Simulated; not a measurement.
GdIn3:

```xyz
4
Lattice="4.6393 0.0000 0.0000 0.0000 4.6393 0.0000 0.0000 0.0000 4.6393" Properties=species:S:1:pos:R:3 pbc="T T T"
Gd    0.0000    0.0000    0.0000
In    2.3197    2.3197    0.0000
In    0.0000    2.3197    2.3197
In    2.3197    0.0000    2.3197
```

The cell comes from a database or a generator and needn't be the stable form of this composition.

- Program: an electronic-structure code
- Task: relaxation of cell and atoms
- Functional: PBE
- Potentials or basis: built-in PAW
- Cutoff: 420 eV (not typed: the program's choice for these potentials)
- k mesh: 6 × 6 × 6
- Occupations: fermi-dirac, width 0.05 eV
- Spin: collinear spin, ferromagnetic start
- Starting moments: [7.0, 0.0, 0.0, 0.0] μB

At the start: volume 24.96 Å³/atom.

Problem. Where does the relaxation end?

Solution. It ends after 4 steps and the volume is 25.59 Å³/atom (+2.5 %); space group Pm-3m (No. 221, to 0.05 Å); moment 7.02 μB per cell.

The path:
| step | energy change (eV) | largest force (eV/Å) | volume (Å³) |
| --- | --- | --- | --- |
| 1 | 0.0000 | 0.0000 | 99.85 |
| 2 | -0.0077 | 0.0000 | 103.21 |
| 3 | -0.0092 | 0.0000 | 102.35 |
| 4 | -0.0099 | 0.0000 | 102.35 |

Final structure:
```
Gd In
1.0
     4.67759    0.00000    0.00000
     0.00000    4.67759    0.00000
     0.00000    0.00000    4.67759
Gd In
1 3
Direct
  0.00000 0.00000 0.00000
  0.50000 0.50000 0.00000
  0.00000 0.50000 0.50000
  0.50000 0.00000 0.50000
```

Caveat: the plane-wave basis is chosen anew once the cell has moved, so the energies of steps on either side of that aren't comparable; without U or exact exchange the f levels are misplaced, which can shift volumes.

The PBE cell relaxation behind this (4 atoms in its input) took 21 s (wall time) on 2 threads of Arm Neoverse V2, with a peak memory of 0.47 GiB. The command was `dft run input.yaml --threads 2 --pin off --max-ram 5632MiB --backend cpu --events-out ev --progress --plain --runs-dir out`. The host was shared, and the program was a development build.
